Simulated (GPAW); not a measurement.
Here is a GPAW 26.7.0 calculation.

run.py

```python
import numpy as np
from ase.dft.bandgap import bandgap
from ase.io import read, write
from ase.units import GPa
from gpaw import GPAW, PW, setup_paths
from gpaw.spinorbit import soc_eigenstates

setup_paths.insert(0, '.')

atoms = read('POSCAR')

calc = GPAW(mode=PW(600),
            xc='PBEsol',
            kpts={'size': (6, 6, 6), 'gamma': True},
            occupations={'name': 'fermi-dirac', 'width': 0.05},
            nbands=18,
            convergence={'density': 1e-05, 'energy': 1e-05},
            maxiter=150,
            txt='gpaw.txt')
atoms.calc = calc
energy = atoms.get_potential_energy()
forces = atoms.get_forces()
stress = atoms.get_stress()
calc.write('gs.gpw')
write('result.traj', atoms)
print(f'Energy: {energy:.6f} eV')
print('Forces (eV/A):')
print(forces.round(4))
print('Stress (GPa):', (stress / GPa).round(3))
print('Fermi level:', round(calc.get_fermi_level(), 4), 'eV')
print(f'Gap: {bandgap(calc)[0]:.4f} eV, direct: {bandgap(calc, direct=True)[0]:.4f} eV')

path = atoms.cell.bandpath('GXWKGLUWLK,UX', npoints=100, eps=1e-4)
bs_calc = calc.fixed_density(kpts=path, symmetry='off', nbands=29,
                             convergence={'bands': 'CBM+6.0', 'eigenstates': 1e-6}, txt='bands.txt')
bs = bs_calc.band_structure()
bs.write('bs.json')
print(f'Gap on the path: {bandgap(bs_calc)[0]:.4f} eV')

soc = soc_eigenstates(bs_calc, theta=54.7, phi=45)
np.savetxt('soc_bands.dat', soc.eigenvalues(), fmt='%.4f')
mesh = soc_eigenstates('gs.gpw', theta=54.7, phi=45)
np.savetxt('soc_mesh.dat', mesh.eigenvalues(), fmt='%.4f')
print('Fermi level with spin-orbit coupling:', round(mesh.fermi_level, 4), 'eV')
```

File POSCAR:

```
ScAs
1.0
    0.0000000000      2.7320000000      2.7320000000
    2.7320000000      0.0000000000      2.7320000000
    2.7320000000      2.7320000000      0.0000000000
As Sc
1 1
Direct
    0.5000000000      0.5000000000      0.5000000000
    0.0000000000      0.0000000000      0.0000000000
```

Potentials or basis: PAW data sets generated in the run's folder for this functional, pw.

The run is started by

```bash
$ gpaw-setup -f PBEsol As Sc
$ OMP_NUM_THREADS=1 python run.py
```

**Question.** Estimate the pressure.

**Answer.** -2.4 GPa.

**Question.** What does it give for the band gap along the path?

**Answer.** None (metal or under the smearing width).

Levels at the corners of the path, in eV from the Fermi level:
| point | band 14 | band 15 | band 16 | band 17 | band 18 | band 19 |
| --- | --- | --- | --- | --- | --- | --- |
| Γ | 1.20 | 1.20 | 1.20 | 1.22 | 1.22 | 1.30 |
| X | -0.81 | -0.61 | -0.61 | -0.35 | -0.35 | 2.34 |
| W | -2.76 | -2.20 | -2.20 | 2.42 | 2.42 | 2.46 |
| K | -2.90 | -1.30 | -1.30 | 1.33 | 1.33 | 2.90 |
| Γ | 1.20 | 1.20 | 1.20 | 1.22 | 1.22 | 1.30 |
| L | -1.76 | -1.64 | -1.64 | 2.74 | 2.74 | 2.74 |
| U | -2.90 | -1.30 | -1.30 | 1.33 | 1.33 | 2.90 |
| W | -2.76 | -2.20 | -2.20 | 2.42 | 2.42 | 2.46 |
| L | -1.76 | -1.64 | -1.64 | 2.74 | 2.74 | 2.74 |
| K | -2.90 | -1.30 | -1.30 | 1.33 | 1.33 | 2.90 |
| U | -2.90 | -1.30 | -1.30 | 1.33 | 1.33 | 2.90 |
| X | -0.81 | -0.61 | -0.61 | -0.35 | -0.35 | 2.34 |

Caveat: spin-orbit coupling was added after a scalar SCF, so levels and gaps hold it while energy, forces, pressure and moments don't; this program's spin-orbit splittings come out too wide for heavy elements.

Run time: the PBEsol band structure behind this (2 atoms in its input) needed 47 s (wall time) on one thread of Arm Neoverse V2. The host was shared with other jobs, which can slow a run.
